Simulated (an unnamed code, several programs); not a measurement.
An 8-atom cell of ScO2H (P2_1/m) from a materials database, relaxed with r2SCAN in the unnamed code (plane waves, PAW): space group P2_1/m (No. 11), monoclinic; conventional cell a = 4.112 Å, b = 3.342 Å, c = 5.556 Å, β = 109.7°, 8.98 Å³ an atom. Around Sc lie 7 O at 2.10–2.27 Å; around H lie 1 O at 0.96 Å; around O lie 4 Sc at 2.10–2.19 Å; around O lie 1 H at 0.96 Å and 3 Sc at 2.21–2.27 Å. The cell was then scaled with its shape and fractional coordinates held, which makes it stiffer than a relaxed compression. Calculated for a static, non-magnetic cell.

```
V (Å³/atom)  E (meV/atom)
      8.444         20.80
      8.714          4.95
      8.983          0.00
      9.522         16.95
```

(1) Pass a cubic E = c₀ + c₁u + c₂u² + c₃u³, with u = V − 8.916 Å³, through these points.

(2) Where is the minimum, and what bulk modulus follows?

(3) Predict the energy and the pressure at the withheld volume, 9.253 Å³.

Results:

(1) c₀ = 0.30, c₁ = -8.916, c₂ = 67.408, c₃ = -12.1321 (meV and Å³).

(2) dE/du = 0 at u = +0.067, so V₀ = 8.98 Å³. B = V₀ d²E/dV² = 8.98 × (2c₂ + 6c₃u) = 8.98 × 129.913 = 1167 meV/Å³, and 1 meV/Å³ is 0.16022 GPa: 187 GPa. A third-order Birch-Murnaghan fit to all five points gives 8.98 Å³ and 185 GPa.

(3) With u = +0.337: E ≈ 4.49 meV and P = −dE/dV ≈ -5.19 GPa. The run gives 4.44 meV and, from its stress, -5.16 GPa.

Time and hardware: 5 of the runs behind this (r2SCAN single point; inputs of 8 atoms) needed 6.6 to 7.8 s of wall time each (median 7.4 s), on 2 threads of Arm Neoverse V2. Launch command: `dft run input.yaml --threads 2 --pin off --max-ram 3686MiB --backend cpu --events-out ev --progress --plain --runs-dir out`. The hosts were shared, and the unnamed code was a development build.
